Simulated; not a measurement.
# Computed properties of Co2C

```
CELL_PARAMETERS angstrom
4.37070 0.00000 0.00000
0.00000 4.44650 0.00000
0.00000 0.00000 2.89690
ATOMIC_POSITIONS crystal
Co 0.74200 0.65300 0.00000
Co 0.24200 0.84700 0.50000
Co 0.25800 0.34700 0.00000
Co 0.75800 0.15300 0.50000
C 0.00000 0.00000 0.00000
C 0.50000 0.50000 0.50000
```

Atoms are numbered in the order listed.

The cell comes from COD entry 1528415, which wasn't checked; take it as a given geometry.

Theory: DFT, PBE, all-electron LAPW, scalar-relativistic.

Numerical set-up: a Γ-centred 8×8×12 k mesh, Fermi–Dirac smearing of 0.08 eV, basis error target 1 meV/atom, spin-polarised from start moments Co1 2, Co2 2, Co3 2, Co4 2 μB (the moments died away, and the run ended non-magnetic).

| Quantity | Value |
| --- | --- |
| Pressure at this cell | -7.84 GPa |
| Band gap | none at this level of theory (metallic, semimetallic, or a small gap that the functional closes) |
| Stress xx, yy, zz (compression positive) | -7.00, -8.43, -8.08 GPa |
| Largest force | 0.201 eV/Å on Co2 |
| Density of states at the Fermi level (0.2 eV bin) | 5.20 states/eV per cell |
| Löwdin charges (with 0.60 e of the cell spilling out of the atomic basis, so their sizes and signs hang on that basis) | Co1 0.60, C5 -0.90 e |
| Volume per atom | 9.38 Å³ |

Cost: the run behind this (6 atoms in its input) took 11 min (wall time) on 2 threads (processor not recorded). The program was a development build.
